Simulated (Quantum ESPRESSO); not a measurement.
## HgS under changes of volume

One of the cells (21.736 Å³/atom); the others are scaled copies at fixed shape and fractional positions:

```
Hg S
1.0
     0.00000    2.79076    2.79076
     2.79076    0.00000    2.79076
     2.79076    2.79076    0.00000
Hg S
1 1
Direct
  0.00000 0.00000 0.00000
  0.50000 0.50000 0.50000
```

Measurements of this composition are mostly on another form, of space group No. 152.

```yaml
Program: Quantum ESPRESSO 7.5
Functional: PBE
Potentials_or_basis: SSSP 1.3 efficiency PBE
Cutoff: 816 eV
Density_cutoff: 5987 eV
k_mesh: 8 × 8 × 8
Occupations: fermi-dirac, width 0.05 eV
Spin: no spin polarisation
```

| volume (Å³/atom) | energy over the lowest point (meV/atom) | pressure (GPa) |
| --- | --- | --- |
| 20.431 | 11.33 | 3.7 |
| 20.866 | 3.47 | 2.0 |
| 21.301 | 0.00 | 0.5 |
| 21.736 | 0.43 | -0.9 |
| 22.170 | 4.29 | -2.0 |
| 22.605 | ? | ? |
| 23.040 | 20.74 | -4.0 |

Task: What does the run at 22.605 Å³/atom give?

Result: Energy over the lowest point 11.18 meV/atom; pressure -3.1 GPa.

Worked out: A Birch-Murnaghan fit of order 3 (a polynomial in V^(-2/3)) to the other rows has its minimum at 21.47 Å³/atom with B0 = V·E''(V) = 67 GPa and B' = 5.1. It gives 11.18 meV/atom at 22.605 Å³/atom, against the run's 11.18, and -dE/dV = -3.1 GPa, against -3.1.

Energies are extrapolated to zero smearing.

Cost: 7 timed runs behind this (PBE single point; inputs of 2 atoms) needed 32 to 39 s of wall time each (median 34 s), on one thread of Arm Neoverse V1. Launch command: `OMP_NUM_THREADS=1 pw.x -in pw.in > pw.out`. The hosts were shared with other jobs, which can slow a run.
